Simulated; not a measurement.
# InP (P6_3mc): band structure with PBE0

Aim: the band structure of InP with PBE0.

Program: an electronic-structure code. These are calculated values, not measurements. Logs are shortened: lines on timing, memory, paths and dates and some standing lists are left out, and cuts for length are marked.

## Step 1: The crystal as given

The structure is hexagonal, space group P6_3mc (No. 186). The conventional cell has a = 4.168 Å, b = 4.168 Å, c = 6.840 Å, α = 90.00°, β = 90.00°, γ = 120.00°. In (site symmetry 3m) is surrounded by 4 P at 2.55 to 2.56 Å. P (site symmetry 3m) is surrounded by 4 In at 2.55 to 2.56 Å.

Measurements of this composition are mostly on another form, of space group No. 216.

## Step 2: Band structure, PBE0

The input, input:

```
crystal:
  lattice:
    - [4.1681106533, 0.0, 0.0]
    - [-2.0840553266, 3.6096897115, 0.0]
    - [0.0, 0.0, 6.83999007]
  atoms:
    - { symbol: In, position: [0.3333333333, 0.6666666667, 0.00019625] }
    - { symbol: In, position: [0.6666666667, 0.3333333333, 0.50019625] }
    - { symbol: P, position: [0.3333333333, 0.6666666667, 0.37480475] }
    - { symbol: P, position: [0.6666666667, 0.3333333333, 0.87480475] }
hamiltonian:
  xc: pbe0
  pseudopotentials: { kind: paw }
kpoints:
  mp_grid: { grid: [6, 6, 4] }
  band_path:
    path:
      - [[0.0, 0.0, 0.0], [0.5, 0.0, 0.0], [0.3333333333, 0.3333333333, 0.0], [0.0, 0.0, 0.0], [0.0, 0.0, 0.5], [0.5, 0.0, 0.5], [0.3333333333, 0.3333333333, 0.5], [0.0, 0.0, 0.5]]
      - [[0.5, 0.0, 0.5], [0.5, 0.0, 0.0]]
      - [[0.3333333333, 0.3333333333, 0.0], [0.3333333333, 0.3333333333, 0.5]]
    npoints: 4
scf:
  occupations: { method: fermi_dirac, width: 0.05 }
  n_extra_bands: 10
output:
  forces: true
  stress: true
  eigenvalues: true
  fatbands: false
  write_density: true
  write_potential: true
  elf: true
  volumetric_format: npy
```

Potentials or basis: built-in PAW.

Standard output:

```text
Warning: output.stress: scf.convergence.dr2_threshold = 1e-7 eV (the SCF's general default) is looser than the 4e-10 eV advised for a printed stress (1e-10 eV for each atom of the cell: 4). What an SCF threshold leaves in a stress goes as its square root, and in the free energy as the threshold itself, and one threshold admits the most on a small cell: of the crystals measured, under no hybrid functional and no lock of the moments, on runs that ended without the residual-converged pass, on stresses that held no estimate of that error, the worst erred by over 100 MPa in a component at 1e-7 eV an atom and by under 5 at 1e-10. Set scf.convergence.dr2_threshold to 4e-10 eV or tighter. The threshold is an SCF's pass mark: one that does not reach it within its budget of iterations ends unconverged, or closes short of it on a stop that the run arms, and scf.convergence.dr2_threshold's page says what that costs each kind of run
Warning: output.stress: scf.exx.energy_threshold = 1e-6 eV is looser than the 4e-8 eV advised for a stress under a hybrid functional (1e-8 eV for each atom of the cell: 4). Every SCF of the exchange loop can meet its threshold on dr2 while the loop round them stops early: no threshold on dr2 bounds what that leaves in the stress. Set scf.exx.energy_threshold to 4e-8 eV or tighter. The threshold is the loop's pass mark: a loop that does not reach it within its budget of cycles ends unconverged, and scf.exx.energy_threshold's page has the law
scf.n_extra_bands = 10 over 18 filled bands (N_el = 36.0): the run solves 28 bands
GPUs: using 1 of 1 available (devices: 1).
Engine: dft, x86_64-unknown-linux-gnu
Pseudopotentials: kind: paw
Pseudopotential: In, paw, valence charge 13, recommended cutoff 420 eV (normal), In.paw
Pseudopotential: P, paw, valence charge 5, recommended cutoff 420 eV (normal), P.paw
Functional definition: PBE0
  parameter a = 0.25
  parameter kappa = 0.804
  parameter beta = 0.06672455060314922
  exchange = (1 - a)*pbe_x(kappa = kappa, mu = beta*pi^2/3) + a*exact_x
  correlation = pbe_c(beta = beta)
device memory: the entry about to start is reckoned to put 0.9 GiB on a device that reports 61.6 GiB free (of which the cap on the GPU budget leaves the run 18.0 GiB)
GPU FFT provider: cuFFT
GPU libraries: cuBLAS 13.8.2, cuFFT 12.4.0, cuSOLVER 12.3.4
Crystal: 4 atoms, lattice volume = 102.912 Å³
Basis set: ecut = 420 eV, 1985 PW (Γ), exchange–correlation on 60×60×96 points (8 copies of the dense FFT grid, shifted against one another)
Bands: 28, of which v1, the nominal top of the filled ones, is band 18 counted from 1 (17 counted from 0)
Symmetry: 12 space group operations
Space group: P63mc (ITA 186), of the structure as read, at distance tolerance 4.7e-5 Å
k-points: 21 of 144 (time reversal used)
Non-local potential: In, projectors of the file, l = 0: 2, l = 1: 2, l = 2: 2, l = 3: 2
Non-local potential: P, projectors of the file, l = 0: 2, l = 1: 2, l = 2: 2
PAW form: soft (Blöchl's): semilocal exchange-correlation on the pseudo side does not see the compensation charge
PAW frozen core: In, regenerated for the run's functional, and the local potential with it (the file was generated under x = pbe(κ = 0.804, μ = 0.2195149727645171), c = pbe(β = 0.06672455060314922))
PAW frozen core: P, regenerated for the run's functional, and the local potential with it (the file was generated under x = pbe(κ = 0.804, μ = 0.2195149727645171), c = pbe(β = 0.06672455060314922))
PAW one-centre angular grid: In, 590 points (default); XC on 64 Gauss nodes
PAW one-centre angular grid: P, 110 points (default); XC on 64 Gauss nodes
Initial density: superposition of atomic densities (neutral atoms: chi_scale 0, normalization atom), corrected by the library's trained network
Initial wavefunctions: pseudopotential atomic-orbital guess
GPU buffer pool allocated for 43200 grid points (all kernels)
GPU transforms: local potential and band sums: pruned to the plane-wave sphere, on 27×27×45
Functional: x = pbe(κ = 0.804, μ = 0.2195149727645171), c = pbe(β = 0.06672455060314922), warm-up for x = 0.75 pbe(κ = 0.804, μ = 0.2195149727645171) + 0.25 exact, c = pbe(β = 0.06672455060314922)
SCF iter   1: F=—  HF=-12707.968140 eV  |F-HF|=—  |Δ(HF+E_count)|=         —  Δρ=2.14e-3  dr2=9.62e-3  ethr=1.77e-3  ⟨swp⟩=12.9  Hψ=3038  notcnv=0
preconditioner: auto → none  [insulator: Δε(μ)=0.641 eV  Ē_g=15.438 eV  σ=0.050 eV  W_gap=1.00  n_scr=22 (ndim 8)  ℏωp=22.0 eV  f_vac=0.034  D(μ)=0.00/eV (n_scr^D=0)]
iter 2 solved again at ethr=1.45e-6 eV; its pass at ethr=2.67e-5 eV (dr2=5.22e-4 eV) is discarded
SCF iter   2: F=—  HF=-12707.966006 eV  |F-HF|=—  |Δ(HF+E_count)|=   2.13e-3  Δρ=5.57e-4  dr2=5.33e-4  ethr=1.45e-6  ⟨swp⟩=3.0  Hψ=2876  notcnv=0
SCF iter   3: F=—  HF=-12707.965909 eV  |F-HF|=—  |Δ(HF+E_count)|=   9.69e-5  Δρ=1.95e-4  dr2=4.48e-5  ethr=1.45e-6  ⟨swp⟩=3.0  Hψ=1041  notcnv=0
SCF iter   4: F=-12707.965972 eV  HF=-12707.965973 eV  |F-HF|=1.20e-6  |Δ(HF+E_count)|=   6.41e-5  Δρ=6.63e-5  dr2=4.86e-6  ethr=1.25e-7  ⟨swp⟩=4.0  Hψ=1410  notcnv=0
SCF 1 stopped early in 4 iterations: F = -12707.965972 eV  dr2 = 4.86e-6
device memory: the entry about to start is reckoned to put 1.5 GiB (of the 1.6 GiB reckoned in all, the device holds 0.1 GiB already) on a device that reports 62.3 GiB free (of which the cap on the GPU budget leaves the run 17.9 GiB)
GPU FFT provider: cuFFT
GPU libraries: cuBLAS 13.8.2, cuFFT 12.4.0, cuSOLVER 12.3.4
Initial density: handed on by an earlier stage of this run
Initial wavefunctions: those handed on with the density
GPU buffer pool allocated for 43200 grid points (all kernels)
GPU transforms: local potential and band sums: pruned to the plane-wave sphere, on 27×27×45
Functional: x = 0.75 pbe(κ = 0.804, μ = 0.2195149727645171) + 0.25 exact, c = pbe(β = 0.06672455060314922)
Exchange kernel: α = 0.2500, full range, Wigner–Seitz truncation, v(0) = 20721.5793 eV·Å³, q-mesh 6×6×4, nearest image of the exchange supercell L = 25.01 Å, pair-density grid 20×20×30, without the augmentation charges, whose exchange is taken in its separable form by FFT convolution over the k-point mesh (sized by the pseudopotential files, 25×25×48 at the most), smooth part of the exact exchange by density-matrix convolution in up to 5.67 GiB of GPU memory as planned if the GPU has room (build and FFT work areas not counted)
Frozen-core exchange: fock
SCF iter   1: F=—  HF=-12715.944838 eV  |F-HF|=—  |Δ(HF+E_count)|=         —  Δρ=4.92e-3  dr2=1.49e-2  ethr=1.35e-7  ⟨swp⟩=10.7  Hψ=3724  notcnv=0
preconditioner: auto → none  [insulator: Δε(μ)=1.920 eV  Ē_g=18.256 eV  σ=0.050 eV  W_gap=1.00  n_scr=22 (ndim 8)  ℏωp=22.0 eV  f_vac=0.031  D(μ)=0.00/eV (n_scr^D=0)]
SCF iter   2: F=—  HF=-12715.941563 eV  |F-HF|=—  |Δ(HF+E_count)|=   3.28e-3  Δρ=1.66e-3  dr2=4.43e-3  ethr=1.35e-7  ⟨swp⟩=4.0  Hψ=1834  notcnv=0
SCF iter   3: F=—  HF=-12715.957861 eV  |F-HF|=—  |Δ(HF+E_count)|=   1.63e-2  Δρ=1.25e-3  dr2=1.09e-3  ethr=1.35e-7  ⟨swp⟩=5.0  Hψ=2065  notcnv=0
SCF iter   4: F=—  HF=-12715.957639 eV  |F-HF|=—  |Δ(HF+E_count)|=   2.22e-4  Δρ=1.77e-4  dr2=9.49e-5  ethr=1.35e-7  ⟨swp⟩=4.0  Hψ=1519  notcnv=0
SCF iter   5: F=—  HF=-12715.958006 eV  |F-HF|=—  |Δ(HF+E_count)|=   3.67e-4  Δρ=1.54e-4  dr2=1.96e-5  ethr=8.53e-8  ⟨swp⟩=4.1  Hψ=1393  notcnv=0
SCF iter   6: F=-12715.958003 eV  HF=-12715.958003 eV  |F-HF|=2.58e-8  |Δ(HF+E_count)|=   3.68e-6  Δρ=1.55e-5  dr2=3.39e-6  ethr=4.32e-8  ⟨swp⟩=3.0  Hψ=1098  notcnv=0  defer=2
SCF 2 stopped early in 6 iterations: F = -12715.958003 eV  dr2 = 3.39e-6
  Residual-converged pass: ⟨swp⟩=4.0  Hψ=1669  notcnv=0  max |occ|·‖R‖ = 6.5e-6 eV (tolerance 6.7e-6 eV)  dr2=3.38e-6  dr2_onsite=2.12e-8  max |Δocc| = 2.8e-14
hybrid outer 1: dexx = +1.912e-2 eV, tail = 2.11e-5 eV
GPU FFT provider: cuFFT
GPU libraries: cuBLAS 13.8.2, cuFFT 12.4.0, cuSOLVER 12.3.4
GPU buffer pool allocated for 43200 grid points (all kernels)
GPU transforms: local potential and band sums: pruned to the plane-wave sphere, on 27×27×45
Exchange kernel: α = 0.2500, full range, Wigner–Seitz truncation, v(0) = 20721.5793 eV·Å³, q-mesh 6×6×4, nearest image of the exchange supercell L = 25.01 Å, pair-density grid 20×20×30, without the augmentation charges, whose exchange is taken in its separable form by FFT convolution over the k-point mesh (sized by the pseudopotential files, 25×25×48 at the most), smooth part of the exact exchange by density-matrix convolution in up to 5.67 GiB of GPU memory as planned if the GPU has room (build and FFT work areas not counted)
Frozen-core exchange: fock
SCF iter   1: F=—  HF=-12715.957856 eV  |F-HF|=—  |Δ(HF+E_count)|=         —  Δρ=3.17e-5  dr2=1.21e-6  ethr=2.93e-7  ⟨swp⟩=5.8  Hψ=1464  notcnv=0
preconditioner: auto → none  [insulator: Δε(μ)=2.030 eV  Ē_g=18.236 eV  σ=0.050 eV  W_gap=1.00  n_scr=22 (ndim 8)  ℏωp=22.0 eV  f_vac=0.032  D(μ)=0.00/eV (n_scr^D=0)]
SCF iter   2: F=—  HF=-12715.957856 eV  |F-HF|=—  |Δ(HF+E_count)|=   4.88e-8  Δρ=9.72e-6  dr2=1.89e-7  ethr=2.95e-9  ⟨swp⟩=3.6  Hψ=1365  notcnv=0
SCF iter   3: F=—  HF=-12715.957857 eV  |F-HF|=—  |Δ(HF+E_count)|=   5.32e-7  Δρ=5.24e-6  dr2=2.56e-8  ethr=1.68e-10  ⟨swp⟩=5.0  Hψ=1785  notcnv=0  defer=1
SCF iter   4: F=-12715.957857 eV  HF=-12715.957857 eV  |F-HF|=1.23e-9  |Δ(HF+E_count)|=   5.84e-9  Δρ=1.90e-6  dr2=1.82e-9  ethr=6.29e-11  ⟨swp⟩=4.3  Hψ=1217  notcnv=0  defer=7
SCF 3 converged in 4 iterations: F = -12715.957857 eV  dr2 = 1.82e-9
  Residual-converged pass: ⟨swp⟩=4.0  Hψ=1462  notcnv=0  max |occ|·‖R‖ = 5.9e-7 eV (tolerance 6.3e-7 eV)  dr2=1.85e-9  dr2_onsite=5.19e-10  max |Δocc| = 5.6e-18
hybrid outer 2: dexx = +7.084e-7 eV, tail = 1.18e-8 eV, Δε = 1.95e-3 eV (about 5.86e-5 eV left of the loop's levels), ΔF = 8.95e-4 eV/Å (tail 2.87e-4)
device memory: the entry about to start is reckoned to put 0.6 GiB on a device that reports 57.6 GiB free (of which the cap on the GPU budget leaves the run 18.0 GiB)
NSCF: frozen V_eff on 39 k-points, pencils in batches of 32, up to order 124
hybrid SCF converged: 2 outer / 10 inner (+4 warm-up), last move |dexx| = 7.08e-7 eV, tail = 1.18e-8 eV
Stability not checked: this state was not tested for a lower state beside it, because the functional holds exact exchange (a hybrid, or Hartree-Fock), whose exchange loop this test does not read (fock_operator; see scf.lower_state_search)
Free energy (F): -12715.957857 eV
Frozen-core exchange: fock
Harris-Foulkes:  -12715.957857 eV  (|F-HF|=1.23e-9)
Internal energy: -12715.957857 eV  (E = F + TS)
E sigma→0 (E₀):  -12715.957857 eV
Fermi energy:    7.057322 eV
--- Per-component energies (eV) ---
  E_band       = -183.957519
  E_kinetic    = 626.297323
  E_local      = -2829.273395  (includes V_loc(G=0)·N_el)
  E_nonlocal   = 801.978418
  E_hartree    = 1118.566239
  E_xc         = -424.964283
  E_vxc        = -246.616478  (∫ρ·V_xc dr)
  E_exx        = -95.644714  (= α·E_x^exact, valence–valence)
  E_paw        = -9492.730565  (= ΣΔE_a)
  E_vpaw       = -582.187851  (= ΣTr[D̂ρ^β])
  E_aug_tail   = 0.000059  (compensation charges beyond the density's cutoff)
  E_ewald      = -2421.090957
  E_core_change = 0.904017  (= ΣΔE_core)
  E_smearing   = -0.000000  (= −TS)
  E_closure    = 0.000000  (closes the sum)
  Σ components = -12715.957857   (vs F -12715.957857, Δ=1.82e-12)
--- Forces (eV/Å), atoms counted from 1 ---
  atom   1  In     0.00000000    -0.00000000    -0.00354875
  atom   2  In    -0.00000000     0.00000000    -0.00354875
  atom   3  P      0.00000000    -0.00000000     0.00354600
  atom   4  P      0.00000000     0.00000000     0.00354600
  max |Σ_I F_I| component: 5.51e-6 eV/Å
--- Stress (GPa, compression-positive) ---
       -0.288798      -0.000000      -0.000000
       -0.000000      -0.288798       0.000000
        0.000000      -0.000000      -0.382034
  P = ⅓ Tr σ = -0.3199 GPa (-3.199 kbar)
--- Band table (eV; the first three rows and the last of 21) ---
  k-point 0: bands = ["-10.1134", "-10.0071", "-10.0006", "-10.0006", "-9.9783", "-9.9783", "-9.8685", "-9.8685", "-9.8384", "-9.8384", "-6.7223", "-4.9117", "-0.2635", "4.8984", "4.8984", "5.9219", "6.0220", "6.0220", "8.0527", "8.5884", "11.4598", "11.4598", "11.7837", "13.0797", "13.0797", "15.3668", "15.3707", "15.3707"]
  k-point 1: bands = ["-10.0981", "-10.0230", "-9.9981", "-9.9981", "-9.9822", "-9.9822", "-9.8635", "-9.8635", "-9.8422", "-9.8422", "-6.5360", "-5.3090", "0.4939", "4.3546", "5.0373", "5.0373", "5.8240", "5.8240", "8.7612", "9.1496", "11.6258", "11.6258", "11.6291", "12.7224", "12.7224", "14.4803", "15.8358", "15.8973"]
  k-point 2: bands = ["-10.0607", "-10.0607", "-9.9908", "-9.9908", "-9.9908", "-9.9908", "-9.8522", "-9.8522", "-9.8522", "-9.8522", "-6.0119", "-6.0119", "2.2375", "2.2375", "5.4026", "5.4026", "5.4026", "5.4026", "9.2040", "9.2040", "12.0929", "12.0929", "12.0929", "12.0929", "12.7778", "12.7778", "16.5093", "16.5093"]
  k-point 20: bands = ["-10.1355", "-10.1355", "-9.9474", "-9.9474", "-9.9426", "-9.9426", "-9.8586", "-9.8586", "-9.8558", "-9.8558", "-4.3582", "-4.3582", "-0.1617", "-0.1617", "2.4837", "2.4837", "4.4379", "4.4379", "9.9734", "9.9734", "12.1365", "12.1365", "13.2963", "13.2963", "15.1892", "15.1892", "15.4839", "15.4839"]
```

Run time: 81 s. Hardware: 1 × NVIDIA H100 80GB HBM3 with 2 threads of AMD EPYC 7R13 (Zen 3), shared host; peak memory 3.2 GiB.

Results:

- Free energy: -12715.9579 eV
- Pressure: -0.3 GPa
- Largest force: 0.004 eV/Å
- Band gap on the k mesh: 2.03 eV, direct
- Band gap along the path: 2.03 eV, direct

Forces in eV/Å, atoms in the order of the input:
```
In   0.000  0.000 -0.004
In   0.000  0.000 -0.004
P    0.000  0.000  0.004
P    0.000  0.000  0.004
```

Levels at the corners of the path, in eV from the valence-band top:
| point | band 15 | band 16 | band 17 | band 18 | band 19 | band 20 | band 21 | band 22 |
| --- | --- | --- | --- | --- | --- | --- | --- | --- |
| Γ | -1.12 | -0.10 | 0.00 | 0.00 | 2.03 | 2.57 | 5.44 | 5.44 |
| M | -3.81 | -2.54 | -2.11 | -1.10 | 3.18 | 3.99 | 5.06 | 6.29 |
| K | -4.25 | -2.78 | -2.78 | -2.54 | 3.90 | 5.95 | 5.95 | 7.81 |
| Γ | -1.12 | -0.10 | 0.00 | 0.00 | 2.03 | 2.57 | 5.44 | 5.44 |
| A | -0.62 | -0.62 | -0.62 | -0.62 | 3.18 | 3.18 | 6.07 | 6.07 |
| L | -1.96 | -1.96 | -1.92 | -1.92 | 3.10 | 3.10 | 4.72 | 4.72 |
| H | -3.54 | -3.54 | -1.58 | -1.58 | 3.95 | 3.95 | 6.11 | 6.11 |
| A | -0.62 | -0.62 | -0.62 | -0.62 | 3.18 | 3.18 | 6.07 | 6.07 |
| L | -1.96 | -1.96 | -1.92 | -1.92 | 3.10 | 3.10 | 4.72 | 4.72 |
| M | -3.81 | -2.54 | -2.11 | -1.10 | 3.18 | 3.99 | 5.06 | 6.29 |
| K | -4.25 | -2.78 | -2.78 | -2.54 | 3.90 | 5.95 | 5.95 | 7.81 |
| H | -3.54 | -3.54 | -1.58 | -1.58 | 3.95 | 3.95 | 6.11 | 6.11 |

Caveat: spin-orbit coupling is left out, which moves the levels of the heavy elements; the PAW data sets come from PBE, with cores solved anew for the run's functional, which leaves a small shift of forces and pressure; the thresholds are loose for stress.
